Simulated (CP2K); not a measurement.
A run of CP2K 2026.2:

tase2_scf.inp

```
&GLOBAL
  PROJECT tase2_scf
  RUN_TYPE ENERGY_FORCE
  PRINT_LEVEL LOW
&END GLOBAL
&FORCE_EVAL
  METHOD QS
  STRESS_TENSOR ANALYTICAL
  &DFT
    BASIS_SET_FILE_NAME BASIS_MOLOPT_UZH
    POTENTIAL_FILE_NAME POTENTIAL_UZH
    &MGRID
      CUTOFF 450
      REL_CUTOFF 60
      NGRIDS 5
    &END MGRID
    &QS
      METHOD GPW
      EPS_DEFAULT 1.0E-10
    &END QS
    &KPOINTS
      SCHEME MONKHORST-PACK 9 9 4
      GAMMA_CENTERED T
      SYMMETRY T
      SYMMETRY_BACKEND SPGLIB
    &END KPOINTS
    &SCF
      SCF_GUESS ATOMIC
      EPS_SCF 1.0E-6
      MAX_SCF 100
      ADDED_MOS 15
      CHOLESKY OFF
      EPS_EIGVAL 1.0E-7
      &DIAGONALIZATION ON
        ALGORITHM STANDARD
      &END DIAGONALIZATION
      &MIXING ON
        METHOD BROYDEN_MIXING
        ALPHA 0.4
        BETA 1.5
        NBUFFER 8
      &END MIXING
      &SMEAR ON
        METHOD GAUSSIAN
        SIGMA [eV] 0.015
      &END SMEAR
    &END SCF
    &XC
      &XC_FUNCTIONAL PBE
      &END XC_FUNCTIONAL
    &END XC
    &PRINT
      &KPOINTS ON
      &END KPOINTS
      &MULLIKEN ON
      &END MULLIKEN
      &MO ON
        ENERGIES T
        OCCUPATION_NUMBERS T
        &EACH
          QS_SCF 0
        &END EACH
        ADD_LAST NUMERIC
      &END MO
      &E_DENSITY_CUBE ON
        STRIDE 1
      &END E_DENSITY_CUBE
      &V_HARTREE_CUBE ON
        STRIDE 1
      &END V_HARTREE_CUBE
      &ELF_CUBE ON
        STRIDE 1
      &END ELF_CUBE
    &END PRINT
  &END DFT
  &SUBSYS
    &CELL
      A 3.5098476785 0.0000000000 0.0000000000
      B -1.7549238393 3.0396172530 0.0000000000
      C 0.0000000000 0.0000000000 6.5995988500
      PERIODIC XYZ
    &END CELL
    &COORD
      SCALED
      Ta  0.0000000000 0.0000000000 0.0000000000
      Se  0.3333333333 0.6666666667 0.2466072700
      Se  0.6666666667 0.3333333333 0.7533927300
    &END COORD
    &KIND Ta
      BASIS_SET TZVP-MOLOPT-PBE-GTH-q13
      POTENTIAL GTH-PBE-q13
    &END KIND
    &KIND Se
      BASIS_SET TZVP-MOLOPT-PBE-GTH-q6
      POTENTIAL GTH-PBE-q6
    &END KIND
    &PRINT
      &ATOMIC_COORDINATES ON
      &END ATOMIC_COORDINATES
      &CELL ON
      &END CELL
    &END PRINT
  &END SUBSYS
  &PRINT
    &FORCES ON
    &END FORCES
    &STRESS_TENSOR ON
    &END STRESS_TENSOR
  &END PRINT
&END FORCE_EVAL
```

Potentials or basis: POTENTIAL_UZH Ta GTH-PBE-q13, Se GTH-PBE-q6; TZVP-MOLOPT-PBE-GTH basis.

The run is started by

```console
$ OMP_NUM_THREADS=1 cp2k.psmp -i tase2_scf.inp -o tase2_scf.out
```

Hardware: 1 thread of Arm Neoverse V1, on a shared host.

Problem. Estimate the wall time of this run.

Solution. It took 49 s on 1 thread of Arm Neoverse V1, on a shared host, peak memory 0.33 GiB. Counts: scf iterations 17, k points 43, basis 69, bands 28, force evaluations 1.
